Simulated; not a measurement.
Runs of the program on GeSe. Symmetry: Fm-3m, No. 225, cubic system. Conventional cell: a = 5.617 Å, b = 5.617 Å, c = 5.617 Å, α = 90.00°, β = 90.00°, γ = 90.00°. Around Se (site symmetry m-3m) lie 6 Ge at 2.81 Å. Ge (site symmetry m-3m) is surrounded by 6 Se at 2.81 Å. Measurements of this composition are mostly on another form, of space group No. 62.

| task | level | potentials or basis | spin | cell | k mesh | cutoff (eV) | basis error allowed | gap on the mesh (eV) | pressure (GPa) | relaxed volume (Å³/atom) |
| --- | --- | --- | --- | --- | --- | --- | --- | --- | --- | --- |
| relaxation of cell and atoms | PBEsol | all-electron LAPW, scalar-relativistic | off | relaxed | 8 × 8 × 8 | - | 0.001 eV/atom | - | 0.0 | 21.50 |
| relaxation of cell and atoms | BLYP | all-electron LAPW, scalar-relativistic | off | relaxed | 8 × 8 × 8 | - | 0.001 eV/atom | - | 0.0 | (c) |
| relaxation of cell and atoms | PBEsol | all-electron LAPW, scalar-relativistic | off | relaxed | 6 × 6 × 6 | - | 0.001 eV/atom | - | 0.0 | 21.45 |
| single point | HSE06 | all-electron PAW datasets made for the crystal | off | as given | 6 × 6 × 6 | 290 | - | (b) | (a) | - |
| relaxation of cell and atoms | PBEsol | all-electron LAPW, relativistic spinors | SOC, no magnetisation | relaxed | 6 × 6 × 6 | - | 0.001 eV/atom | - | 0.0 | 21.45 |
| band structure | PBEsol | all-electron LAPW, relativistic spinors | SOC, no magnetisation | as given | 6 × 6 × 6 | 212 | 0.001 eV/atom | 0.22 | -2.0 | - |
| relaxation of cell and atoms | revPBE | all-electron LAPW, scalar-relativistic | off | relaxed | 8 × 8 × 8 | - | 0.001 eV/atom | - | 0.0 | 23.21 |
| relaxation of cell and atoms | LDA | all-electron LAPW, scalar-relativistic | off | relaxed | 8 × 8 × 8 | - | 0.001 eV/atom | - | 0.0 | 21.00 |
| single point | PBE0 | all-electron PAW datasets made for the crystal | off | as given | 6 × 6 × 6 | 290 | - | 0.68 | 0.4 | - |
| band structure | PBEsol | all-electron LAPW, scalar-relativistic | off | as given | 6 × 6 × 6 | 212 | 0.001 eV/atom | 0.20 | -2.0 | - |
| relaxation of cell and atoms | RPBE | all-electron LAPW, scalar-relativistic | off | relaxed | 8 × 8 × 8 | - | 0.001 eV/atom | - | 0.0 | 23.42 |

Alike in all rows: smearing fermi-dirac 0.05 eV.

Estimate the missing entries.

(a) 0.1; (b) 0.14; (c) 24.74.

Caveats: the program warned that the printed levels may be off, so bands, gaps and densities of states are rough (some runs).

A k mesh can miss the band edges, and rows without SOC leave out spin-orbit coupling on Ge, Se.

The runs don't all hold the same shells in valence.

Runs at the PBE level aren't shown here.

Cost: 11 timed runs behind this (inputs of 2 atoms) needed 8.2 s to 2.7 min of wall time each (median 28 s), on one thread of AMD EPYC 7R43 (Zen 3) or Arm Neoverse V1. For example: PBEsol band structure, 8.2 s; LDA cell relaxation, 25 s; revPBE cell relaxation, 28 s; BLYP cell relaxation, 28 s; PBEsol cell relaxation with spin-orbit coupling, 2 min; PBE0 single point, 2.7 min. Launch command: `dft run input.yaml --threads 1 --pin off --max-ram 3072MiB --backend cpu --events-out ev --progress --plain --runs-dir out`. Each time covers all that its run computed. The hosts were shared, so the times are rough. The program was a development build.
